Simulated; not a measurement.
Geometry optimisation: input, command and trajectory.

```yaml
crystal:
  lattice:
    - [4.1033614715, 0.0403425689, -4.9694806198]
    - [4.0538807191, 0.0399244736, 4.928701202]
    - [-0.0695132978, -6.9625455537, 0.0002984081]
  atoms:
    - { symbol: Al, position: [0.4557250878, 0.5467199863, 0.9960108664] }
    - { symbol: Al, position: [0.2911598531, 0.1962825067, 0.4964807169] }
    - { symbol: Al, position: [0.1450368077, 0.8442862987, 0.9822001877] }
    - { symbol: Al, position: [0.7835537748, 0.7284128404, 0.4993835427] }
    - { symbol: Al, position: [0.8739290724, 0.547900338, 0.1470783056] }
    - { symbol: Al, position: [0.69089455, 0.3610009285, 0.7165462664] }
    - { symbol: Al, position: [0.4819833721, 0.1142543882, 0.1360814045] }
    - { symbol: Ni, position: [0.1562407844, 0.8255136583, 0.6400556501] }
    - { symbol: Al, position: [0.3372529977, 0.7281215844, 0.3547956958] }
    - { symbol: Ni, position: [0.0693593002, 0.4717615751, 0.8530311972] }
    - { symbol: Al, position: [0.7971593155, 0.1716835544, 0.3785456153] }
    - { symbol: Al, position: [0.5233948935, 0.9220987681, 0.7734142962] }
    - { symbol: Al, position: [0.1160537815, 0.2587743897, 0.1257984041] }
    - { symbol: Al, position: [0.9507927115, 0.0922030793, 0.7435299055] }
    - { symbol: Ni, position: [0.6729996655, 0.8361834757, 0.1776333951] }
    - { symbol: Ni, position: [0.416962359, 0.5580519565, 0.6485529399] }
    - { symbol: Ni, position: [0.0564369728, 0.9344347081, 0.3040641361] }
    - { symbol: Ni, position: [0.7962816735, 0.7223908027, 0.8405255153] }
    - { symbol: Ni, position: [0.5553712468, 0.4379677796, 0.3277778834] }
    - { symbol: Ni, position: [0.3234449759, 0.1974718384, 0.8399460111] }
  symmetry: { detect: false }
basis:
  ecutwfc: 420
kpoints:
  mp_grid: { grid: [3, 4, 3] }
hamiltonian:
  xc: pbe
scf:
  occupations: { method: gaussian, width: 0.1 }
  lower_state_search: "off"
output:
  forces: true
  stress: true
  eigenvalues: true
relax:
  adjacent_minimum: "off"
  f_tol: 0.04
  max_steps: 25
  cell: { stress_tol: 0.3 }
```

```bash
dft run input.yaml --threads 4 --pin off --max-ram 9216MiB --backend cpu --events-out ev --progress --plain --runs-dir out
```

These are results of DFT PBE, scalar-relativistic, plane waves, PAW, not measurements.

Of 4 frames 4 are shown, positions in Å and forces in eV/Å; the SCF threshold varies from step to step. Steps run on the plane waves of an earlier cell, with a Pulay correction in the pressure. The basis is chosen afresh for the last frame, the zero of the energies, and can be on the way; energy and pressure step there, also at an unchanged geometry. Spin polarisation was left out; whether the Ni atoms would carry moments isn't shown by this run.

```xyz
20
Lattice="4.1034 0.0403 -4.9695 4.0539 0.0399 4.9287 -0.0695 -6.9625 0.0003" Properties=species:S:1:pos:R:3:forces:R:3 pbc="T T T" step=1 free_energy_over_end_meV_per_atom=0.84 pressure_GPa=0.23
Al    4.0171   -6.8946    0.4302   -0.0500   -0.0370   -0.0280
Al    1.9559   -3.4372   -0.4793   -0.0130   -0.0480   -0.0230
Al    3.9495   -6.7991    3.4408    0.0820   -0.0270    0.0200
Al    6.1334   -3.4163   -0.3036    0.0130   -0.0110    0.0150
Al    5.7969   -0.9669   -1.6425   -0.0530   -0.0200   -0.0040
Al    4.2486   -4.9467   -1.6539   -0.0920    0.0450    0.0040
Al    2.4315   -0.9235   -1.8320   -0.0250    0.0190    0.0480
Ni    3.9432   -4.4172    3.2925    0.0570    0.0130    0.0060
Al    4.3109   -2.4276    1.9128    0.0110    0.0390   -0.0140
Ni    2.1378   -5.9176    1.9807   -0.0140    0.0650   -0.0220
Al    3.9407   -2.5966   -3.1152   -0.0030    0.0340    0.0270
Al    5.8320   -5.3270    1.9440   -0.0040   -0.0580    0.0450
Al    1.5165   -0.8609    0.6987   -0.0060   -0.0110   -0.0730
Al    4.2235   -5.1348   -4.2703    0.0180   -0.0090   -0.0380
Ni    6.1390   -1.1762    0.7769    0.0510   -0.0130    0.0150
Ni    3.9281   -4.4765    0.6786   -0.0030   -0.0140    0.0060
Ni    3.9985   -2.0775    4.3252   -0.0530   -0.0140    0.0200
Ni    6.1375   -5.7912   -0.3964    0.0250    0.0220   -0.0070
Ni    4.0316   -2.2423   -0.6012    0.0080    0.0180   -0.0080
Ni    2.0694   -5.8272   -0.6338    0.0510    0.0080    0.0070
20
Lattice="4.0833 0.0412 -4.9796 4.0372 0.0439 4.9413 -0.0731 -6.9853 -0.0020" Properties=species:S:1:pos:R:3:forces:R:3 pbc="T T T" step=2 free_energy_over_end_meV_per_atom=0.18 pressure_GPa=0.08
Al    3.9928   -6.9171    0.4286   -0.0140   -0.0140   -0.0100
Al    1.9446   -3.4550   -0.4848   -0.0160    0.0010   -0.0260
Al    3.9330   -6.8186    3.4497    0.0130   -0.0140    0.0170
Al    6.1058   -3.4260   -0.2977   -0.0010    0.0030    0.0120
Al    5.7642   -0.9619   -1.6428   -0.0250   -0.0190   -0.0210
Al    4.2191   -4.9490   -1.6579   -0.0320    0.0170   -0.0080
Al    2.4187   -0.9235   -1.8343   -0.0070   -0.0260    0.0300
Ni    3.9271   -4.4304    3.2986    0.0350    0.0290    0.0090
Al    4.2908   -2.4364    1.9170    0.0050    0.0280   -0.0050
Ni    2.1226   -5.9346    1.9833    0.0010    0.0360   -0.0140
Al    3.9266   -2.5966   -3.1187   -0.0080    0.0000    0.0020
Al    5.8052   -5.3554    1.9493   -0.0170   -0.0330    0.0060
Al    1.5076   -0.8584    0.6955   -0.0150   -0.0320   -0.0150
Al    4.2004   -5.1468   -4.2838    0.0230   -0.0100    0.0070
Ni    6.1151   -1.1768    0.7813    0.0360    0.0040    0.0150
Ni    3.9085   -4.4918    0.6815    0.0070    0.0100    0.0050
Ni    3.9797   -2.0813    4.3337   -0.0240   -0.0110   -0.0070
Ni    6.1049   -5.8044   -0.3987    0.0130    0.0100   -0.0070
Ni    4.0106   -2.2468   -0.5989    0.0030    0.0130    0.0040
Ni    2.0593   -5.8463   -0.6376    0.0240    0.0050    0.0060
20
Lattice="4.0702 0.0390 -4.9819 4.0280 0.0441 4.9467 -0.0710 -7.0025 -0.0037" Properties=species:S:1:pos:R:3:forces:R:3 pbc="T T T" step=3 free_energy_over_end_meV_per_atom=0.01 pressure_GPa=0.00
Al    3.9836   -6.9357    0.4277   -0.0050   -0.0020   -0.0080
Al    1.9391   -3.4670   -0.4929   -0.0100   -0.0010   -0.0160
Al    3.9261   -6.8354    3.4560   -0.0150    0.0000    0.0170
Al    6.0904   -3.4355   -0.2908   -0.0050   -0.0030    0.0060
Al    5.7438   -0.9641   -1.6434   -0.0030   -0.0090   -0.0090
Al    4.2046   -4.9548   -1.6598    0.0030   -0.0070   -0.0010
Al    2.4092   -0.9320   -1.8299   -0.0030   -0.0070    0.0060
Ni    3.9234   -4.4398    3.3021    0.0130    0.0140    0.0070
Al    4.2810   -2.4408    1.9184   -0.0060    0.0000   -0.0020
Ni    2.1197   -5.9479    1.9828    0.0060    0.0030   -0.0040
Al    3.9141   -2.6054   -3.1194    0.0000    0.0020   -0.0050
Al    5.7894   -5.3835    1.9511    0.0020   -0.0130   -0.0060
Al    1.5005   -0.8626    0.6957   -0.0090   -0.0060    0.0100
Al    4.1916   -5.1614   -4.2864    0.0070   -0.0080    0.0090
Ni    6.1050   -1.1777    0.7855    0.0170    0.0170    0.0020
Ni    3.9003   -4.5024    0.6833    0.0050    0.0120    0.0020
Ni    3.9692   -2.0868    4.3347    0.0040   -0.0020   -0.0190
Ni    6.0893   -5.8169   -0.4003    0.0020    0.0050   -0.0070
Ni    3.9999   -2.2518   -0.5952   -0.0050    0.0010    0.0110
Ni    2.0581   -5.8631   -0.6391    0.0020    0.0060    0.0060
20
Lattice="4.0702 0.0390 -4.9819 4.0280 0.0441 4.9467 -0.0710 -7.0025 -0.0037" Properties=species:S:1:pos:R:3:forces:R:3 pbc="T T T" step=4 free_energy_over_end_meV_per_atom=0.00 pressure_GPa=0.00
Al    3.9836   -6.9357    0.4277   -0.0050   -0.0020   -0.0080
Al    1.9391   -3.4670   -0.4929   -0.0100   -0.0010   -0.0160
Al    3.9261   -6.8354    3.4560   -0.0150    0.0000    0.0170
Al    6.0904   -3.4355   -0.2908   -0.0050   -0.0030    0.0060
Al    5.7438   -0.9641   -1.6434   -0.0030   -0.0090   -0.0090
Al    4.2046   -4.9548   -1.6598    0.0030   -0.0070   -0.0010
Al    2.4092   -0.9320   -1.8299   -0.0030   -0.0070    0.0060
Ni    3.9234   -4.4398    3.3021    0.0130    0.0140    0.0070
Al    4.2810   -2.4408    1.9184   -0.0060    0.0000   -0.0020
Ni    2.1197   -5.9479    1.9828    0.0060    0.0030   -0.0040
Al    3.9141   -2.6054   -3.1194    0.0000    0.0020   -0.0050
Al    5.7894   -5.3835    1.9511    0.0020   -0.0130   -0.0060
Al    1.5005   -0.8626    0.6957   -0.0080   -0.0060    0.0100
Al    4.1916   -5.1614   -4.2864    0.0070   -0.0080    0.0090
Ni    6.1050   -1.1777    0.7855    0.0170    0.0170    0.0020
Ni    3.9003   -4.5024    0.6833    0.0050    0.0120    0.0020
Ni    3.9692   -2.0868    4.3347    0.0040   -0.0020   -0.0190
Ni    6.0893   -5.8169   -0.4003    0.0020    0.0050   -0.0070
Ni    3.9999   -2.2518   -0.5952   -0.0050    0.0010    0.0110
Ni    2.0581   -5.8631   -0.6391    0.0020    0.0060    0.0060
```

The run took 110 s on 4 threads of Arm Neoverse V1, on a shared host, peak memory 1.2 GiB.

The k mesh is coarse.